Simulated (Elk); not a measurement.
**Fitting the PBEsol energy curve of AuIn2**

```cif
data_structure
_symmetry_space_group_name_H-M 'P 1'
_symmetry_Int_Tables_number 1
_cell_length_a 4.5976
_cell_length_b 4.5976
_cell_length_c 4.5976
_cell_angle_alpha 60.000
_cell_angle_beta 60.000
_cell_angle_gamma 60.000
_cell_volume 68.72
loop_
_atom_site_label
_atom_site_type_symbol
_atom_site_fract_x
_atom_site_fract_y
_atom_site_fract_z
_atom_site_occupancy
Au1 Au 0.00000 0.00000 0.00000 1
In1 In 0.75000 0.75000 0.75000 1
In2 In 0.25000 0.25000 0.25000 1
```

The cell was scaled at fixed shape and fractions and run with Elk, all-electron APW+lo, large basis; PBEsol, k mesh 7 × 7 × 7 on the cell of 3 atoms, fermi-dirac occupations of 0.05 eV, no spin polarisation, no spin-orbit coupling. Energies are those that the program minimises, any entropy of the smearing included. For a metal such a mesh isn't converged to the digits shown.

```tsv
V (Å³/atom)	energy over the lowest row (meV/atom)
21.5322	36.65
21.9903	20.00
22.4484	8.85
22.9065	?
23.3647	0.00
23.8228	1.14
24.2809	5.38
```

Q: Fit the third-order Birch-Murnaghan form, give V0, B0 and B′, and predict the energy left open.

A: With y = (V0/V)^(2/3), E = E0 + (9 V0 B0/16) [(y - 1)³ B′ + (y - 1)² (6 - 4y)]. Least squares through the rows shown give V0 = 23.4330 Å³/atom, E0 = -0.05 meV, B0 = 61.83 GPa (1 eV/Å³ = 160.218 GPa) and B′ = 6.46, with a largest miss of 0.02 meV. At V = 22.9065 the form with these constants gives 2.37 meV; the run gave 2.49 meV an atom.

Run time: the PBEsol equation of state behind this (3 atoms in its input) took 11 min (wall time) on 4 threads of Arm Neoverse N1. Command: `OMP_NUM_THREADS=4 elk`. The host was shared with other jobs.
